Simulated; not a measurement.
# How much do the gradients of CaZn2H10O8 depend on the method?

Cell: a Materials Project structure (computed, not necessarily an observed phase), taken as it stands.

```cif
data_CaZn2H10O8
_symmetry_space_group_name_H-M 'P2_1/c'
_symmetry_Int_Tables_number 14
_cell_length_a 6.2155
_cell_length_b 9.9755
_cell_length_c 6.9250
_cell_angle_alpha 90.000
_cell_angle_beta 106.443
_cell_angle_gamma 90.000
loop_
_atom_site_label
_atom_site_type_symbol
_atom_site_symmetry_multiplicity
_atom_site_Wyckoff_symbol
_atom_site_fract_x
_atom_site_fract_y
_atom_site_fract_z
Ca Ca 2 a 0.0000 0.5000 0.5000
Zn Zn 4 e 0.4673 0.2512 0.8141
H7 H 4 e 0.5738 0.4616 0.2452
H11 H 4 e 0.3393 0.5677 0.9750
H15 H 4 e 0.8184 0.4033 0.8300
H19 H 4 e 0.1793 0.2852 0.9749
H23 H 4 e 0.9139 0.2805 0.7323
O27 O 4 e 0.2889 0.2110 0.0171
O31 O 4 e 0.3760 0.5744 0.1230
O35 O 4 e 0.6859 0.3894 0.3028
O39 O 4 e 0.9621 0.3712 0.7778
```

One atom of each set is listed.

First run. Level of theory: DFT, PBE, plane waves and PAW, scalar-relativistic, 420 eV cutoff, Γ-centred 4×2×3 k-points, Fermi–Dirac smearing 0.02 eV.

```csv
site,V_zz (10²¹ V/m²),η
Ca,6.37,0.46
Zn,-3.15,0.76
H7,2.85,0.05
H11,3.54,0.03
H15,0.87,0.27
H19,3.32,0.03
H23,4.02,0.05
O27,7.54,0.81
O31,9.10,0.45
O35,8.23,0.95
O39,11.75,0.74
```

Second run. The same atoms and settings, except that the functional is r2SCAN and the cutoff is 500 eV.

Problem. What does the second run give?

Solution. 

```csv
site,V_zz,η,change of V_zz
Ca,6.47,0.46,+0.10
Zn,-3.16,0.78,-0.01
H7,2.76,0.05,-0.09
H11,3.47,0.03,-0.07
H15,0.76,0.32,-0.11
H19,3.24,0.03,-0.08
H23,3.94,0.06,-0.08
O27,8.07,0.73,+0.53
O31,9.54,0.43,+0.44
O35,8.73,0.86,+0.50
O39,12.25,0.75,+0.50
```

The largest change of V_zz is on O27, from 7.54 to 8.07. In per cent, |V_zz| changes by +2 on Ca, 0 on Zn, -13 to -2 on H, +4 to +7 on O (all sites that start above 0.5).

The lattice is static: at room temperature water may turn and average the couplings of its hydrogen.
For the second run: The largest force is 0.6 eV/Å, so the atoms aren't at the calculated equilibrium and relaxing them would move these values. With these PAW files V_zz is typically within 2 to 3 % of all-electron values, but misses above 10 % occur on Zn.

Of two timed runs behind this (inputs of 42 atoms), the shorter took 1.8 min of wall time and the longer 3.7 min, on one thread of Arm Neoverse V1. Launch command: `dft run input.yaml --threads 1 --pin off --max-ram 2560MiB --backend cpu --events-out ev --progress --plain --runs-dir out`. The hosts were shared, so the times are rough. The program was a development build.
